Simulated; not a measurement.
**Quadrupolar parameters in SiC₂N₄**

The cell is a computed structure from the Materials Project (it need not be an observed phase), atoms as given.

```yaml
crystal:
  lattice:
    - [6.68438, 0.00000, 0.00000]
    - [0.00000, 6.68438, 0.00000]
    - [0.00000, 0.00000, 6.68438]
  atoms:
    - { symbol: Si, position: [0.50000, 0.50000, 0.50000] }
    - { symbol: Si, position: [0.00000, 0.00000, 0.00000] }
    - { symbol: C, position: [0.75000, 0.25000, 0.25000] }
    - { symbol: C, position: [0.25000, 0.25000, 0.75000] }
    - { symbol: C, position: [0.75000, 0.75000, 0.75000] }
    - { symbol: C, position: [0.25000, 0.75000, 0.25000] }
    - { symbol: N, position: [0.14554, 0.85446, 0.14554] }
    - { symbol: N, position: [0.64554, 0.64554, 0.64554] }
    - { symbol: N, position: [0.85446, 0.85446, 0.85446] }
    - { symbol: N, position: [0.35446, 0.64554, 0.35446] }
    - { symbol: N, position: [0.35446, 0.35446, 0.64554] }
    - { symbol: N, position: [0.64554, 0.35446, 0.35446] }
    - { symbol: N, position: [0.14554, 0.14554, 0.85446] }
    - { symbol: N, position: [0.85446, 0.14554, 0.14554] }
```

Atom numbers follow the list; atoms alike are taken as one site, whose name carries the number of the first.

Computed with an electronic-structure code: DFT, r2SCAN, plane waves and PAW (field gradients read without the response of the frozen cores, which leaves them typically 4 to 6 % off), scalar-relativistic, 500 eV cutoff, Γ-centred 4×4×4 k-points, Fermi–Dirac smearing 0.02 eV.

C_Q = eQV_zz/h, which is 24.18 MHz for Q = 1 b and V_zz = 10²¹ V/m²; η = (V_xx − V_yy)/V_zz. Directions are in the Cartesian axes of the cell vectors above, for the atom listed; none is given where the gradient is under 0.02 or η is above 0.95.

| site | first atom | first shell | V_zz (10²¹ V/m²) | η | direction of V_zz (x, y, z) |
| --- | --- | --- | --- | --- | --- |
| Si | 1 | 4 N at 1.69 Å | 0.00 | – | – |
| C | 3 | 2 N at 1.21 Å, angle 180° | -2.91 | 0.00 | 0.58 -0.58 -0.58 |
| N | 7 | 1 C at 1.21 Å, 1 Si at 1.69 Å, angle 180° | 4.87 | 0.00 | 0.58 -0.58 0.58 |

An axis of threefold or higher order runs through C and N, so V_zz lies along it and η is zero. Si sits on a cubic site, where every gradient vanishes.

The largest force is 0.6 eV/Å, so the atoms aren't at the calculated equilibrium and relaxing them would move these values.

Cost: the run behind this (14 atoms in its input) needed 7.7 s of wall time on one thread of AMD EPYC 9R45 (Zen 5), with a peak memory of 1.1 GiB. The command was `dft run input.yaml --threads 1 --pin off --max-ram 3072MiB --backend cpu --events-out ev --progress --plain --runs-dir out`. The host was shared with other jobs. The program was a development build.
